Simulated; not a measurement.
# GeSe: random displacements

All numbers below come from DFT PBEsol, scalar-relativistic, plane waves, PAW. The runs took a 420 eV cutoff, a Γ-centred 4×8×6 mesh and Gaussian smearing (0.05 eV). No spin polarisation. Energies are free energies at this smearing, counted from the undisturbed cell; pressure is positive in compression.

Reference structure (as given, not relaxed at this level):

```xyz
8
Lattice="10.8330 0.0000 0.0000 0.0000 3.8355 0.0000 0.0000 0.0000 4.3954" Properties=species:S:1:pos:R:3 pbc="T T T"
Ge    4.1056    2.8766    2.6869
Ge    1.3109    0.9589    0.4892
Ge    9.5221    2.8766    3.9062
Ge    6.7274    0.9589    1.7085
Se    1.5870    2.8766    2.1872
Se    3.8295    0.9589    4.3849
Se    7.0035    2.8766    0.0105
Se    9.2460    0.9589    2.2082
```

The cell holds layers and no dispersion correction was added, so their binding is poorly described.

The atoms are displaced (Å, in the unstrained cell):

```tsv
atom	ux	uy	uz
Ge1	0.061	-0.004	-0.127
Ge2	0.006	-0.034	0.080
Ge3	-0.106	0.062	-0.045
Ge4	-0.008	0.085	0.069
Se5	0.037	-0.041	-0.048
Se6	-0.036	-0.094	0.016
Se7	0.022	0.077	0.016
Se8	0.025	-0.052	0.038
```

The cell is not strained.

Q: What are the energy change, the stress and the forces?

A: ΔE = 33.5 meV/atom; stress (xx, yy, zz, yz, xz, xy; compression positive) (0.42, 0.44, -0.26, -0.38, 0.58, 0.26) GPa; gap on the mesh 0.61 eV.
| atom | Fx (eV/Å) | Fy | Fz |
| --- | --- | --- | --- |
| Ge1 | -0.31 | -0.11 | 0.60 |
| Ge2 | -0.37 | -0.04 | -0.88 |
| Ge3 | 0.93 | -0.51 | 0.80 |
| Ge4 | 0.21 | -0.04 | -0.30 |
| Se5 | 0.20 | -0.03 | 0.80 |
| Se6 | 0.45 | 0.23 | -0.51 |
| Se7 | -0.83 | -0.17 | 0.18 |
| Se8 | -0.29 | 0.67 | -0.70 |

Cost: 1 run of about 0.72 core-minutes, on AMD EPYC 9R45 (Zen 5) (shared hosts).